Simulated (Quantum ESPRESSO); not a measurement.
# KSe under changes of volume

One of the cells (38.365 Å³/atom); the others are scaled copies at fixed shape and fractional positions:

```
Se K
1.0
     0.00000    3.37271    3.37271
     3.37271    0.00000    3.37271
     3.37271    3.37271    0.00000
Se K
1 1
Direct
  0.50000 0.50000 0.50000
  0.00000 0.00000 0.00000
```

The cell comes from a database or a generator and needn't be the stable form of this composition.

```yaml
Program: Quantum ESPRESSO 7.5
Functional: PBE
Potentials_or_basis: SSSP 1.3 efficiency PBE
Cutoff: 816 eV
Density_cutoff: 6531 eV
k_mesh: 7 × 7 × 7
Occupations: fermi-dirac, width 0.05 eV
Spin: no spin polarisation
```

```csv
volume (Å³/atom),energy over the lowest point (meV/atom),pressure (GPa)
36.063,3.12,0.7
36.831,?,?
37.598,0.00,0.1
38.365,0.49,-0.2
39.133,2.16,-0.4
39.900,4.88,-0.6
40.667,8.54,-0.8
```

What does the run at 36.831 Å³/atom give?

Energy over the lowest point 0.82 meV/atom; pressure 0.4 GPa.

Worked out: A Birch-Murnaghan fit of order 3 (a polynomial in V^(-2/3)) to the other rows has its minimum at 37.68 Å³/atom with B0 = V·E''(V) = 13.3 GPa and B' = 4.5. It gives 0.82 meV/atom at 36.831 Å³/atom, against the run's 0.82, and -dE/dV = 0.3 GPa, against 0.4.

Energies are extrapolated to zero smearing.

Time and hardware: 7 timed runs behind this (PBE single point; inputs of 2 atoms) took 31 to 38 s of wall time each (median 38 s), on one thread of Intel Xeon Platinum 8488C (Sapphire Rapids). Launch command: `OMP_NUM_THREADS=1 pw.x -in pw.in > pw.out`. The hosts were shared, so the times are rough.
